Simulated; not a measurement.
# Strain response of Ti₃AlC₂

Method: DFT PBEsol, scalar-relativistic, plane waves, PAW. Run with 420 eV cutoff, 12×12×2 k-mesh, Gaussian smearing of 0.10 eV, no spin polarisation.

Reference structure (relaxed):

```yaml
crystal:
  lattice:
    - [3.05048, 0.00000, 0.00000]
    - [-1.52524, 2.64179, 0.00000]
    - [0.00000, 0.00000, 18.50277]
  atoms:
    - { symbol: Ti, position: [0.00000, 0.00000, 0.00000] }
    - { symbol: Ti, position: [0.00000, 0.00000, 0.50000] }
    - { symbol: Ti, position: [0.33333, 0.66667, 0.12687] }
    - { symbol: Ti, position: [0.66667, 0.33333, 0.62687] }
    - { symbol: Ti, position: [0.33333, 0.66667, 0.37313] }
    - { symbol: Ti, position: [0.66667, 0.33333, 0.87313] }
    - { symbol: Al, position: [0.00000, 0.00000, 0.25000] }
    - { symbol: Al, position: [0.00000, 0.00000, 0.75000] }
    - { symbol: C, position: [0.33333, 0.66667, 0.56917] }
    - { symbol: C, position: [0.66667, 0.33333, 0.06917] }
    - { symbol: C, position: [0.33333, 0.66667, 0.93083] }
    - { symbol: C, position: [0.66667, 0.33333, 0.43083] }
```

Deformation: biaxial strain in the a-b plane, with the length and tilt of c and the atoms relaxed, all within the symmetry that the strain leaves. Energies are extrapolated to zero smearing.

```csv
strain (%),ΔE (meV/atom),a (Å),b (Å),c (Å)
-2.0,13.5,2.989,2.989,18.682
-1.0,3.3,3.020,3.020,18.592
+0.0,0.0,3.050,3.050,18.503
+1.0,3.2,3.081,3.081,18.415
+2.0,12.5,3.111,3.111,18.328
```

(1) What stiffness (1/V) d²E/dε² at zero strain does a cubic fit over all points give?

(2) How does the free axis c answer a small strain?

Answers

(1) A cubic fit gives (1/V) d²E/dε² = 840 GPa at zero strain (twice the biaxial modulus).

(2) Between the innermost points its strain is -0.48 times the applied one.

Wall time of the runs with 12 atoms in the input, where recorded: PBEsol single point, 7.3 s on 2 threads of Arm Neoverse V2; PBEsol cell relaxation (4 runs), 41 to 73 s each on 2 threads of Intel Xeon Platinum 8375C (Ice Lake). Launch command: `dft run input.yaml --threads 2 --pin off --max-ram 5120MiB --backend cpu --events-out ev --progress --plain --runs-dir out`. The times give a sense of scale, and aren't a controlled comparison. The hosts were shared, so the times are rough. The program was a development build.
